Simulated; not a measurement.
Density of states of SbPt (P6_3/mmc, a = 4.227 Å, b = 4.227 Å, c = 5.547 Å, α = 90.00°, β = 90.00°, γ = 120.00°), in states per eV and primitive cell, averaged over bins of 0.3 eV. Level of theory: DFT PBE, scalar-relativistic, plane waves, PAW.

Settings: cutoff 420 eV, Γ-centred mesh 12×12×8 on the computed 4-atom cell, Gaussian smearing of 0.10 eV; no spin polarisation.

The cell is relaxed at this level. The states (both spins) are summed by tetrahedra on a 18×18×12 mesh at the self-consistent density. Energies are bin centres; the table starts no lower than −8 eV and ends at 6 eV, or lower where the solved bands end.

It is a metal at this level.

| E − E_F (eV) | total | Pt 5d | Sb 5p | Pt 6s | Sb 5s |
| --- | --- | --- | --- | --- | --- |
| -7.30 | 0.19 | 0.05 | 0.07 | 0.07 | 0.01 |
| -7.00 | 0.85 | 0.25 | 0.30 | 0.25 | 0.05 |
| -6.70 | 0.94 | 0.26 | 0.36 | 0.24 | 0.06 |
| -6.40 | 1.17 | 0.32 | 0.50 | 0.26 | 0.07 |
| -6.10 | 1.85 | 0.56 | 0.86 | 0.32 | 0.09 |
| -5.80 | 3.22 | 1.20 | 1.49 | 0.40 | 0.10 |
| -5.50 | 5.69 | 3.51 | 1.86 | 0.22 | 0.07 |
| -5.20 | 4.10 | 2.74 | 1.15 | 0.14 | 0.04 |
| -4.90 | 4.73 | 3.19 | 1.24 | 0.22 | 0.04 |
| -4.60 | 3.73 | 2.66 | 0.89 | 0.11 | 0.04 |
| -4.30 | 5.35 | 3.96 | 1.16 | 0.09 | 0.08 |
| -4.00 | 4.71 | 3.37 | 1.09 | 0.11 | 0.08 |
| -3.70 | 5.69 | 4.26 | 1.11 | 0.15 | 0.09 |
| -3.40 | 6.50 | 5.41 | 0.77 | 0.16 | 0.07 |
| -3.10 | 9.01 | 7.72 | 0.86 | 0.20 | 0.09 |
| -2.80 | 4.83 | 4.12 | 0.44 | 0.14 | 0.07 |
| -2.50 | 3.48 | 2.81 | 0.45 | 0.09 | 0.07 |
| -2.20 | 5.51 | 4.57 | 0.61 | 0.08 | 0.17 |
| -1.90 | 3.23 | 2.56 | 0.41 | 0.08 | 0.13 |
| -1.60 | 2.13 | 1.25 | 0.65 | 0.07 | 0.11 |
| -1.30 | 2.08 | 1.06 | 0.75 | 0.08 | 0.13 |
| -1.00 | 2.27 | 1.02 | 0.85 | 0.12 | 0.21 |
| -0.70 | 2.01 | 0.84 | 0.79 | 0.10 | 0.21 |
| -0.40 | 1.81 | 0.72 | 0.78 | 0.07 | 0.18 |
| -0.10 | 1.82 | 0.71 | 0.83 | 0.05 | 0.17 |
| 0.20 | 2.15 | 0.82 | 0.99 | 0.06 | 0.20 |
| 0.50 | 2.12 | 0.70 | 1.07 | 0.07 | 0.18 |
| 0.80 | 1.34 | 0.35 | 0.75 | 0.06 | 0.11 |
| 1.10 | 1.87 | 0.43 | 1.07 | 0.11 | 0.14 |
| 1.40 | 1.78 | 0.39 | 1.05 | 0.10 | 0.11 |
| 1.70 | 1.67 | 0.36 | 0.98 | 0.11 | 0.08 |
| 2.00 | 1.89 | 0.41 | 1.07 | 0.18 | 0.07 |
| 2.30 | 2.05 | 0.35 | 1.24 | 0.20 | 0.06 |
| 2.60 | 1.52 | 0.24 | 0.91 | 0.17 | 0.04 |
| 2.90 | 1.82 | 0.29 | 1.14 | 0.19 | 0.03 |
| 3.20 | 1.53 | 0.25 | 0.89 | 0.22 | 0.02 |
| 3.50 | 1.22 | 0.15 | 0.60 | 0.28 | 0.02 |
| 3.80 | 1.44 | 0.14 | 0.58 | 0.40 | 0.03 |
| 4.10 | 2.42 | 0.16 | 0.84 | 0.69 | 0.05 |
| 4.40 | 3.90 | 0.22 | 1.43 | 1.16 | 0.09 |
| 4.70 | 2.62 | 0.13 | 0.95 | 0.82 | 0.06 |
| 5.00 | 1.26 | 0.04 | 0.43 | 0.43 | 0.02 |
| 5.30 | 1.25 | 0.03 | 0.28 | 0.32 | 0.02 |
| 5.60 | 1.35 | 0.03 | 0.21 | 0.21 | 0.01 |

The columns after the total are the main Löwdin projections on the occupied valence shells of the potentials; 1 other is left out. The rest of the total lies in those, in shells that are empty in the free atom, which aren't projected, and between the atoms.

Spin-orbit coupling is left out, which matters for the bands of heavy elements.

Cost: 1 run of about 1.1 core-minutes, on Intel Xeon Platinum 8488C (Sapphire Rapids) (shared hosts).